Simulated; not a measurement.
ZrNbN2:

```
Nb Zr N
1.0
     1.61160    0.93046    5.17270
    -1.61160    0.93046    5.17270
     0.00000   -1.86092    5.17270
Nb Zr N
1 1 2
Direct
  0.00000 0.00000 0.00000
  0.50000 0.50000 0.50000
  0.25078 0.25078 0.25078
  0.74922 0.74922 0.74922
```

The cell comes from a database or a generator and needn't be the stable form of this composition.

Base run:

| Property | Result |
| --- | --- |
| Program | unnamed code |
| Functional | r2SCAN |
| Potentials or basis | all-electron LAPW, scalar-relativistic |
| Cutoff | 275 eV (chosen from the basis error) |
| Basis error allowed | 0.002 eV/atom |
| k mesh | 10 × 10 × 10 |
| Occupations | fermi-dirac, width 0.05 eV |
| Spin | no spin polarisation |

Its results: pressure -6.7 GPa; largest force 0.050 eV/Å.

Problem. The run is repeated on the same cell with these changes: functional from r2SCAN to PBEsol. What comes out?

Solution. Pressure -12.5 GPa; largest force 0.088 eV/Å.

Wall-clock times with 4 atoms in the input: PBEsol band structure, 22 s; r2SCAN band structure, 25 s. They ran on 2 threads of Intel Xeon 6975P-C (Granite Rapids). This isn't a like-for-like benchmark. The hosts were shared with other jobs. The program was a development build.
